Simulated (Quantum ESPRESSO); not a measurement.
## SnIr under changes of volume

One of the cells (19.055 Å³/atom); the others are scaled copies at fixed shape and fractional positions:

```
Ir Sn
1.0
     3.98000    0.00000    0.00000
    -1.99000    3.44678    0.00000
     0.00000    0.00000    5.55600
Ir Sn
2 2
Cartesian
  0.0000 0.0000 2.7780
  0.0000 0.0000 0.0000
  1.9900 1.1489 4.1670
  0.0000 2.2979 1.3890
```

```yaml
Program: Quantum ESPRESSO 7.5
Functional: PBE
Potentials_or_basis: SSSP 1.3 efficiency PBE
Cutoff: 816 eV
Density_cutoff: 6531 eV
k_mesh: 8 × 8 × 5
Occupations: fermi-dirac, width 0.05 eV
Spin: no spin polarisation
```

| volume (Å³/atom) | energy over the lowest point (meV/atom) | pressure (GPa) |
| --- | --- | --- |
| 17.911 | ? | ? |
| 18.292 | 79.31 | 16.5 |
| 18.673 | 44.93 | 11.8 |
| 19.055 | 21.00 | 7.7 |
| 19.436 | 6.36 | 4.0 |
| 19.817 | 0.00 | 0.7 |
| 20.198 | 1.02 | -2.2 |

Problem. What does the run at 17.911 Å³/atom give?

Solution. Energy over the lowest point 125.35 meV/atom; pressure 21.7 GPa.

Worked out: A Birch-Murnaghan fit of order 3 (a polynomial in V^(-2/3)) to the other rows has its minimum at 19.95 Å³/atom with B0 = V·E''(V) = 155 GPa and B' = 5.1 at fixed shape and positions, which overstates the stiffness. It gives 125.39 meV/atom at 17.911 Å³/atom, against the run's 125.35, and -dE/dV = 22.0 GPa, against 21.7.

Energies are extrapolated to zero smearing.

Run times: 7 timed runs behind this (PBE single point; inputs of 4 atoms) needed 58 to 62 s of wall time each (median 60 s), on 2 MPI ranks of Arm Neoverse V1. Launch command: `OMP_NUM_THREADS=1 mpirun -n 2 pw.x -nk 2 -in pw.in > pw.out`. The hosts were shared, so the times are rough.
